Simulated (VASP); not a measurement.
Write the native input for VASP 6.6.1 that does the following.

| Quantity | Value |
| --- | --- |
| Task | relaxation of cell and atoms |
| Functional | PBE |
| Dispersion | D3(BJ) |
| Potentials or basis | VASP PAW PBE potentials, release 64 (Si, Ru_pv) |
| Cutoff | 600 eV |
| k mesh | 14 × 14 × 14 |
| Occupations | gaussian, width 0.1 eV |
| Spin | no spin polarisation |
| Further INCAR settings | ALGO = Normal; EDIFF = 1e-07; IBRION = 2; EDIFFG = -0.005; NSW = 90; ISIF = 3 |

The structure of SiRu lies in POSCAR:

```
SiRu
1.0
    2.9161240700      0.0000000000      0.0000000000
    0.0000000000      2.9161240700      0.0000000000
    0.0000000000      0.0000000000      2.9161240700
Si Ru
1 1
Direct
    0.5000000000      0.5000000000      0.5000000000
    0.0000000000      0.0000000000      0.0000000000
```

The cell comes from a database or a generator and needn't be the stable form of this composition.

These files were run (other wordings do the same):

INCAR

```
PREC = Accurate ; ENCUT = 600
EDIFF = 1E-7 ; ISMEAR = 0
SIGMA = 0.1 ; LREAL = False
LASPH = True ; NELM = 100
ALGO = Normal ; ISIF = 3
LWAVE = False ; LCHARG = False
GGA = PE ; IVDW = 12
IBRION = 2 ; NSW = 90
EDIFFG = -0.005
```

KPOINTS

```
Automatic mesh
0
Gamma
  14 14 14
```

Potentials or basis: VASP PAW PBE potentials, release 64 (Si, Ru_pv).

Launch:

```bash
$ cat potpaw_PBE.64/Si/POTCAR potpaw_PBE.64/Ru_pv/POTCAR > POTCAR
$ mpirun -np 1 vasp_std > vasp.out
```

Results of the run:

```
Relaxed volume                         : 12.28 Å³/atom
Relaxed cell                           : a = 2.907 Å, b = 2.907 Å, c = 2.907 Å, α = 90.00°, β = 90.00°, γ = 90.00°
Space group after relaxing (to 0.05 Å) : Pm-3m (No. 221)
Energy gained by relaxing              : 1.0 meV/atom
Ionic steps                            : 3
Pressure after relaxing                : 0.0 GPa
Band gap on the k mesh                 : none (metal or under the smearing width)
Dispersion energy per atom             : -0.593 eV
```

Caveat: pairwise dispersion overbinds metals, which lowers pressure and volume.

It took 38 s on 1 thread of Intel(R) Xeon(R) Platinum 8488C (Sapphire Rapids), with other jobs on the host, peak memory 0.18 GiB.
